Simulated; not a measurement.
**ZrO2 with Si replacing Zr, one structure, two calculations**

Cell: a supercell of ZrO2 (baddeleyite type, P2_1/c) built from an entry of the Crystallography Open Database (COD; perhaps a calculated or model structure), with the ions relaxed around the defect (PBE).

```
Si Zr O
1.0
    -5.99646    5.20230    5.25516
     4.30094   -5.20230    5.25516
     5.99646    5.20230   -5.25516
Si Zr O
1 15 32
Direct
  0.11792 0.20911 0.14029
  0.62965 0.74173 0.15219
  0.62719 0.24336 0.66060
  0.12613 0.74559 0.65950
  0.41176 0.50346 0.62099
  0.92049 0.01122 0.64023
  0.91918 0.49395 0.13324
  0.40742 0.00839 0.13721
  0.87045 0.75360 0.84187
  0.37385 0.25783 0.83865
  0.37733 0.74996 0.34539
  0.86540 0.25363 0.33304
  0.58521 0.50069 0.36623
  0.08563 0.98823 0.35781
  0.08510 0.49109 0.86035
  0.57751 0.98879 0.86450
  0.62293 0.46386 0.61087
  0.11550 0.96203 0.60045
  0.13155 0.42712 0.13820
  0.60529 0.96154 0.10679
  0.14624 0.29150 0.36247
  0.65022 0.79721 0.39755
  0.63711 0.28947 0.90058
  0.13725 0.78678 0.90039
  0.44213 0.59065 0.44875
  0.89890 0.04702 0.39504
  0.89518 0.53553 0.90498
  0.38067 0.03746 0.89790
  0.86052 0.72433 0.60632
  0.35229 0.21342 0.58985
  0.35004 0.70715 0.09706
  0.84132 0.20551 0.09200
  0.32074 0.22646 0.19595
  0.83997 0.70709 0.18327
  0.83722 0.20657 0.69139
  0.33119 0.70391 0.68669
  0.47537 0.53849 0.87252
  0.99085 0.05540 0.89843
  0.97001 0.54087 0.37709
  0.47675 0.04056 0.37916
  0.66537 0.79389 0.82230
  0.16110 0.28938 0.80810
  0.15884 0.77660 0.29665
  0.65276 0.28818 0.30860
  0.51724 0.46044 0.11902
  0.02548 0.97247 0.11882
  0.01730 0.45676 0.61855
  0.51241 0.96172 0.62218
```

Atom numbers follow the list; atoms alike are taken as one site, whose name carries the number of the first.

First run. All values are calculated (DFT, PBE, plane waves and PAW, scalar-relativistic, 420 eV cutoff, Γ-centred 3×3×3 k-points, Fermi–Dirac smearing 0.01 eV), not measured.

| site | atom | V_zz (10²¹ V/m²) | η |
| --- | --- | --- | --- |
| Si | 1 | 2.10 | 0.51 |
| Zr10 | 10 | 4.39 | 0.46 |
| Zr14 | 14 | -6.14 | 0.71 |
| Zr15 | 15 | 12.58 | 0.19 |
| O19 | 19 | 7.49 | 0.05 |
| O21 | 21 | 5.95 | 0.34 |
| O25 | 25 | -3.69 | 0.27 |
| O31 | 31 | 0.99 | 0.18 |
| O35 | 35 | 1.07 | 0.13 |
| O38 | 38 | 6.31 | 0.25 |
| O39 | 39 | -0.90 | 0.98 |
| O41 | 41 | 1.30 | 0.99 |
| O43 | 43 | 1.45 | 0.76 |
| O48 | 48 | 0.97 | 0.88 |

Second run. The same atoms and settings, except that the functional is r2SCAN and the cutoff is 500 eV.

Task: What does the second run give?

Result: 

```csv
site,atom,V_zz,η,change of V_zz
Si,1,2.17,0.50,+0.07
Zr10,10,4.38,0.48,-0.01
Zr14,14,-6.26,0.73,-0.12
Zr15,15,12.88,0.20,+0.30
O19,19,7.62,0.06,+0.13
O21,21,6.18,0.35,+0.23
O25,25,-3.89,0.24,-0.20
O31,31,1.05,0.12,+0.06
O35,35,1.03,0.16,-0.04
O38,38,6.39,0.21,+0.08
O39,39,0.90,0.87,–
O41,41,1.34,0.88,+0.04
O43,43,1.46,0.65,+0.01
O48,48,-1.01,0.89,–
```

The largest change of V_zz along a kept axis is on Zr15, from 12.58 to 12.88. In per cent, |V_zz| changes by +3 on Si, 0 to +2 on Zr, -4 to +7 on O (all sites that start above 0.5, bar those whose gradient vanishes or changes sign or whose main axis turns by over 40°). On O48, O39 the largest principal value lies along another axis in the second run, so the two V_zz can't be compared directly. The table leaves out 34 of the 48 sites, with |V_zz| up to 10.41; their tensors move by 0.17 at most along any direction. The statements above cover all sites.

The defect repeats with the cell of 48 atoms, so it feels its images: sites between two images don't show the values beside a lone defect, and zeros or small values of η there can come from the images' arrangement. O and Zr carry a gradient in the pure host already, so the values there aren't the defect's effect alone. Without spin–orbit coupling (the program notes it for Zr) the gradients can shift by some per cent, and by up to a factor of two, as the program warns.

Time and hardware: of two timed runs behind this (inputs of 48 atoms), the shorter took 3.3 min of wall time and the longer 8.9 min, on 4 threads of Arm Neoverse V2. Launch command: `dft run input.yaml --threads 4 --pin off --max-ram 8192MiB --backend cpu --events-out ev --progress --plain --runs-dir out`. The machines were shared, so the times are rough. The program was a development build.
